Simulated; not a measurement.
# LaSe (Fm-3m): from the listed cell to zero pressure

Aim: the volume at which the pressure of LaSe (Fm-3m) vanishes.

Program: an electronic-structure code. Level of theory: DFT PBEsol, scalar-relativistic, plane waves, PAW. These are calculated values, not measurements.

**The experiment to reproduce.**

From “Elastic constants and high-pressure structural transitions in lanthanum monochalcogenides from experiment and theory”, 2007, arxiv:cond-mat/0701778, for a powder of LaSe: lattice constant a 6.067 Å.

The runs below are set against these values where they give the same quantity.

### Step 1. Starting point

It takes space group Fm-3m (No. 225, cubic). The conventional cell has a = 6.060 Å, b = 6.060 Å, c = 6.060 Å, α = 90.00°, β = 90.00°, γ = 90.00°. La (site symmetry m-3m) is surrounded by 6 Se at 3.03 Å. Around Se (site symmetry m-3m) lie 6 La at 3.03 Å.

Structure file:

```cif
data_structure
_symmetry_space_group_name_H-M 'Fm-3m'
_symmetry_Int_Tables_number 225
_cell_length_a 6.0600
_cell_length_b 6.0600
_cell_length_c 6.0600
_cell_angle_alpha 90.000
_cell_angle_beta 90.000
_cell_angle_gamma 90.000
_cell_volume 222.55
loop_
_atom_site_label
_atom_site_type_symbol
_atom_site_symmetry_multiplicity
_atom_site_Wyckoff_symbol
_atom_site_fract_x
_atom_site_fract_y
_atom_site_fract_z
_atom_site_occupancy
La1 La 4 a 0.00000 0.00000 0.00000 1
Se1 Se 4 b 0.50000 0.00000 0.00000 1
```

### Step 2. First run, at the start cell

The input, input.yaml:

```yaml
crystal:
  lattice:
    - [0.0, 3.03, 3.03]
    - [3.03, 0.0, 3.03]
    - [3.03, 3.03, 0.0]
  atoms:
    - { symbol: La, position: [0.0, 0.0, 0.0] }
    - { symbol: Se, position: [0.5, 0.5, 0.5] }
basis:
  ecutwfc: 420
  ecutrho_ratio: 4
kpoints:
  mp_grid: { grid: [12, 12, 12] }
hamiltonian:
  xc: pbesol
scf:
  occupations: { method: gaussian, width: 0.05 }
output:
  forces: true
  stress: true
  eigenvalues: true
```

Run with:

```sh
$ dft run input.yaml --threads 1 --pin off --max-ram 2560MiB --backend cpu --events-out ev --progress --plain --runs-dir out
```

The log of the run, cut to the lines that bear on the results:

```text
Warning: RAYON_NUM_THREADS=1 ignored (pool sized by the plan → 1); use --threads N
[...]
Pseudopotentials: kind: paw
Pseudopotential: La, paw, valence charge 11, recommended cutoff 420 eV (normal), La.paw
Pseudopotential: Se, paw, valence charge 16, recommended cutoff 420 eV (normal), Se.paw
Functional definition: PBEsol
[...]
Crystal: 2 atoms, lattice volume = 55.636 Å³
Basis set: ecut = 420 eV, 1067 PW (Γ), exchange–correlation on 60×60×60 points (8 copies of the dense FFT grid, shifted against one another)
Bands: 18, of which v1, the nominal top of the filled ones, is band 14 counted from 1 (13 counted from 0)
Symmetry: 48 space group operations
Space group: Fm-3m (ITA 225), of the structure as read, at distance tolerance 3.8e-5 Å
k-points: 72 of 1728
[...]
SCF iter   1: F=—  HF=-11589.538393 eV  |F-HF|=—  |Δ(HF+E_count)|=         —  Δρ=2.34e-3  dr2=4.41e-3  ethr=1.77e-3  ⟨swp⟩=4.0  Hψ=5181  notcnv=0
[...]
SCF iter   6: F=-11589.536282 eV  HF=-11589.536282 eV  |F-HF|=3.07e-8  |Δ(HF+E_count)|=   2.63e-7  Δρ=1.07e-5  dr2=8.46e-8  ethr=3.70e-10  ⟨swp⟩=4.3  Hψ=5532  notcnv=0
[...]
SCF converged after 6 iterations
Free energy (F): -11589.536282 eV
[...]
E sigma→0 (E₀):  -11589.535487 eV
Entropy (-TS):   -0.001589 eV (-0.795 meV/atom)
Fermi energy:    12.046686 eV
[...]
--- Forces (eV/Å), atoms counted from 1 ---
  atom   1  La    -0.00000000     0.00000000     0.00000000
  atom   2  Se     0.00000000    -0.00000000     0.00000000
[...]
--- Stress (GPa, compression-positive) ---
       -1.504725       0.000000       0.000000
        0.000000      -1.504725      -0.000000
        0.000000       0.000000      -1.504725
  P = ⅓ Tr σ = -1.5047 GPa (-15.047 kbar)
--- Band table (eV; the first three rows and the last of 72) ---
  k-point 0: bands = ["-36.4564", "-36.4564", "-36.4471", "-36.4471", "-36.4471", "-21.1673", "-4.7379", "-4.7379", "-4.7379", "-2.0915", "9.1223", "9.1223", "9.1223", "12.1440", "12.1440", "12.1440", "13.0486", "13.0486"]
[...]
```

It took 2.3 s on 1 thread of Intel Xeon 6975P-C (Granite Rapids), shared host; peak memory 0.43 GiB.

In short: volume 27.818 Å³/atom, pressure -1.50 GPa, no gap.

### Step 3. A new volume, run 2

input.yaml: that of step 2 with these lines changed.

```diff
@@ -2,5 +2,5 @@
   lattice:
-    - [0.0, 3.03, 3.03]
-    - [3.03, 0.0, 3.03]
-    - [3.03, 3.03, 0.0]
+    - [0.0, 3.0198341132, 3.0198341132]
+    - [3.0198341132, 0.0, 3.0198341132]
+    - [3.0198341132, 3.0198341132, 0.0]
   atoms:
```

Run with:

```sh
$ dft run input.yaml --threads 1 --pin off --max-ram 2560MiB --backend cpu --events-out ev --progress --plain --runs-dir out
```

The log of the run, cut to the lines that bear on the results:

```text
Warning: RAYON_NUM_THREADS=1 ignored (pool sized by the plan → 1); use --threads N
[...]
[... 4 set-up lines as earlier in the session ...]
[...]
Crystal: 2 atoms, lattice volume = 55.078 Å³
Basis set: ecut = 420 eV, 1067 PW (Γ), exchange–correlation on 60×60×60 points (8 copies of the dense FFT grid, shifted against one another)
Bands: 18, of which v1, the nominal top of the filled ones, is band 14 counted from 1 (13 counted from 0)
[... 2 set-up lines as earlier in the session ...]
k-points: 72 of 1728
[...]
SCF iter   1: F=—  HF=-11589.542257 eV  |F-HF|=—  |Δ(HF+E_count)|=         —  Δρ=2.29e-3  dr2=4.13e-3  ethr=1.77e-3  ⟨swp⟩=4.0  Hψ=5169  notcnv=0
[...]
SCF iter   6: F=-11589.540271 eV  HF=-11589.540271 eV  |F-HF|=2.74e-8  |Δ(HF+E_count)|=   2.57e-7  Δρ=1.03e-5  dr2=7.71e-8  ethr=3.70e-10  ⟨swp⟩=4.3  Hψ=5539  notcnv=0
[...]
SCF converged after 6 iterations
Free energy (F): -11589.540271 eV
[...]
E sigma→0 (E₀):  -11589.539483 eV
Entropy (-TS):   -0.001575 eV (-0.788 meV/atom)
Fermi energy:    12.180315 eV
[...]
--- Forces (eV/Å), atoms counted from 1 ---
  atom   1  La    -0.00000000     0.00000000     0.00000000
  atom   2  Se     0.00000000    -0.00000000    -0.00000000
[...]
--- Stress (GPa, compression-positive) ---
       -0.778844      -0.000000      -0.000000
        0.000000      -0.778844      -0.000000
        0.000000       0.000000      -0.778844
  P = ⅓ Tr σ = -0.7788 GPa (-7.788 kbar)
--- Band table (eV; the first three rows and the last of 72) ---
  k-point 0: bands = ["-36.3207", "-36.3207", "-36.3111", "-36.3111", "-36.3111", "-21.0012", "-4.5716", "-4.5716", "-4.5716", "-1.9753", "9.2570", "9.2570", "9.2570", "12.2750", "12.2750", "12.2750", "13.1930", "13.1930"]
[...]
```

Run time: 2 s. Hardware: 1 thread of Intel Xeon 6975P-C (Granite Rapids), shared host; peak memory 0.44 GiB.

This gives: volume 27.539 Å³/atom, pressure -0.78 GPa, a metal on this mesh.

### Step 4. Next volume, run 3

input.yaml: that of step 3 with these lines changed.

```diff
@@ -2,5 +2,5 @@
   lattice:
-    - [0.0, 3.0198341132, 3.0198341132]
-    - [3.0198341132, 0.0, 3.0198341132]
-    - [3.0198341132, 3.0198341132, 0.0]
+    - [0.0, 3.0094516115, 3.0094516115]
+    - [3.0094516115, 0.0, 3.0094516115]
+    - [3.0094516115, 3.0094516115, 0.0]
   atoms:
```

Run with:

```sh
$ dft run input.yaml --threads 1 --pin off --max-ram 2560MiB --backend cpu --events-out ev --progress --plain --runs-dir out
```

The log of the run, cut to the lines that bear on the results:

```text
Warning: RAYON_NUM_THREADS=1 ignored (pool sized by the plan → 1); use --threads N
[...]
[... 4 set-up lines as earlier in the session ...]
[...]
Crystal: 2 atoms, lattice volume = 54.512 Å³
Basis set: ecut = 420 eV, 1067 PW (Γ), exchange–correlation on 60×60×60 points (8 copies of the dense FFT grid, shifted against one another)
Bands: 18, of which v1, the nominal top of the filled ones, is band 14 counted from 1 (13 counted from 0)
[... 2 set-up lines as earlier in the session ...]
k-points: 72 of 1728
[...]
SCF iter   1: F=—  HF=-11589.543537 eV  |F-HF|=—  |Δ(HF+E_count)|=         —  Δρ=2.25e-3  dr2=3.83e-3  ethr=1.77e-3  ⟨swp⟩=4.0  Hψ=5182  notcnv=0
[...]
the search or the solves at the SCF's close seem to have found levels that the self-consistency loop had missed (the run counts 1). By its estimate they hold under 1e-12 electrons; where the run keeps them, the occupations were computed again with them
[...]
SCF converged after 6 iterations
Free energy (F): -11589.541656 eV
[...]
E sigma→0 (E₀):  -11589.540875 eV
Entropy (-TS):   -0.001560 eV (-0.780 meV/atom)
Fermi energy:    12.318323 eV
[...]
--- Forces (eV/Å), atoms counted from 1 ---
  atom   1  La    -0.00000000     0.00000000    -0.00000000
  atom   2  Se     0.00000000    -0.00000000    -0.00000000
[...]
--- Stress (GPa, compression-positive) ---
        0.000982       0.000000       0.000000
        0.000000       0.000982      -0.000000
       -0.000000      -0.000000       0.000982
  P = ⅓ Tr σ = 0.0010 GPa (0.010 kbar)
--- Band table (eV; the first three rows and the last of 72) ---
  k-point 0: bands = ["-36.1802", "-36.1802", "-36.1704", "-36.1704", "-36.1704", "-20.8299", "-4.3999", "-4.3999", "-4.3999", "-1.8549", "9.3964", "9.3964", "9.3964", "12.4103", "12.4103", "12.4103", "13.3422", "13.3422"]
[...]
```

Wall time 2.5 s (1 thread of Intel Xeon 6975P-C (Granite Rapids), shared host); peak memory 0.44 GiB.

Read off: volume 27.256 Å³/atom, pressure 0.00 GPa, metallic.

### Step 5. The runs together

```csv
run,functional,volume (Å³/atom),pressure (GPa),energy from the first of its functional (meV/atom),k mesh
1,PBEsol,27.818,-1.50,0.0,12×12×12
2,PBEsol,27.539,-0.78,-2.0,12×12×12
3,PBEsol,27.256,0.00,-2.7,12×12×12
```

### Step 6. Summary of results

```
         quantity                                                                      value
           volume                                                             27.256 Å³/atom
         pressure                                                                   0.00 GPa
conventional cell  a = 6.019 Å, b = 6.019 Å, c = 6.019 Å, α = 90.00°, β = 90.00°, γ = 90.00°
  gap on the mesh                                                               none (metal)
```

In words: The volume went from 27.82 to 27.26 Å³/atom (-2.0 %), where 0.00 GPa is left. Measured lattice constant a of LaSe: 6.067 Å (powder; “Elastic constants and high-pressure structural transitions in lanthanum monochalcogenides from experiment and theory”, 2007, arxiv:cond-mat/0701778). This calculation gives 6.019 Å (-0.8 %). The calculation has no thermal expansion or zero-point motion. Spin polarisation wasn't allowed in this run.
